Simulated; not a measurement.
# MoW: the effect of functional

MoW:

```xyz
2
Lattice="1.5687 -2.2193 0.0000 1.5687 2.2193 0.0000 0.0000 0.0000 4.4565" Properties=species:S:1:pos:R:3 pbc="T T T"
W     1.5687    0.0000    2.2282
Mo    0.0000    0.0000    0.0000
```

The cell comes from a database or a generator and needn't be the stable form of this composition.

The cell isn't the ideal one: volume scaled by 0.98.

Alike in all runs:

```yaml
Program: an electronic-structure code
Task: single point
Potentials_or_basis: built-in PAW
k_mesh: 10 × 10 × 6
Occupations: fermi-dirac, width 0.05 eV
Spin: no spin polarisation
```

```csv
functional,cutoff,pressure (GPa)
LDA,420 eV (not typed: the program's choice for these potentials),?
PBEsol,420 eV (not typed: the program's choice for these potentials),0.2
r2SCAN,500 eV (not typed: the program's choice for these potentials),5.4
```

Problem. What does the run with functional LDA give?

Solution. Pressure -5.2 GPa.

Caveats: the PAW data sets come from PBE, with cores solved anew for the run's functional, which leaves a small shift of forces and pressure.

Wall time of the runs with 2 atoms in the input: PBEsol single point, 3.1 s; LDA single point, 4 s; r2SCAN single point, 8 s. They ran on one thread of Intel Xeon at 2.3 GHz. This isn't a like-for-like benchmark. The hosts were shared with other jobs. The program was a development build.
